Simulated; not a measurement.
**SbAs under changes of volume**

One of the cells (26.599 Å³/atom); the others are scaled copies at fixed shape and fractional positions:

```xyz
2
Lattice="2.0327 1.1736 3.7166 -2.0327 1.1736 3.7166 0.0000 -2.3472 3.7166" Properties=species:S:1:pos:R:3 pbc="T T T"
Sb    0.0000    0.0000    8.5954
As    0.0000    0.0000    2.5544
```

The cell is a database's computed one.

```yaml
Program: an electronic-structure code
Functional: PBEsol
Potentials_or_basis: built-in PAW
Cutoff: "420 eV (not typed: the program's choice for these potentials)"
k_mesh: 8 × 8 × 8
Occupations: fermi-dirac, width 0.05 eV
Spin: spin-orbit coupling, no magnetisation
```

| volume (Å³/atom) | energy over the lowest point (meV/atom) | pressure (GPa) | largest force (eV/Å) |
| --- | --- | --- | --- |
| 25.003 | 6.41 | 2.4 | 0.505 |
| 25.535 | 0.81 | 0.9 | 0.358 |
| 26.067 | 0.00 | -0.4 | 0.222 |
| 26.599 | 3.51 | -1.7 | 0.098 |
| 27.131 | 10.91 | -2.8 | 0.017 |
| 27.663 | 21.80 | -3.8 | 0.124 |
| 28.194 | ? | ? | ? |

Problem. What does the run at 28.194 Å³/atom give?

Solution. Energy over the lowest point 35.81 meV/atom; pressure -4.7 GPa; largest force 0.224 eV/Å.

Worked out: A Birch-Murnaghan fit of order 3 (a polynomial in V^(-2/3)) to the other rows has its minimum at 25.89 Å³/atom with B0 = V·E''(V) = 65 GPa and B' = 4.1 at fixed shape and positions, which overstates the stiffness. It gives 35.82 meV/atom at 28.194 Å³/atom, against the run's 35.81, and -dE/dV = -4.7 GPa, against -4.7.

Energies are extrapolated to zero smearing.

Caveats: the PAW data sets come from PBE, with cores solved anew for the run's functional, which leaves a small shift of forces and pressure.

Cost: 7 timed runs behind this (PBEsol single point with spin-orbit coupling; inputs of 2 atoms) took 10 to 15 s of wall time each (median 12 s), on 2 threads of AMD EPYC 7B13 (Zen 3). Launch command: `dft run input.yaml --threads 2 --pin off --max-ram 5120MiB --backend cpu --events-out ev --progress --plain --runs-dir out`. The hosts were shared, so the times are rough. The program was a development build.
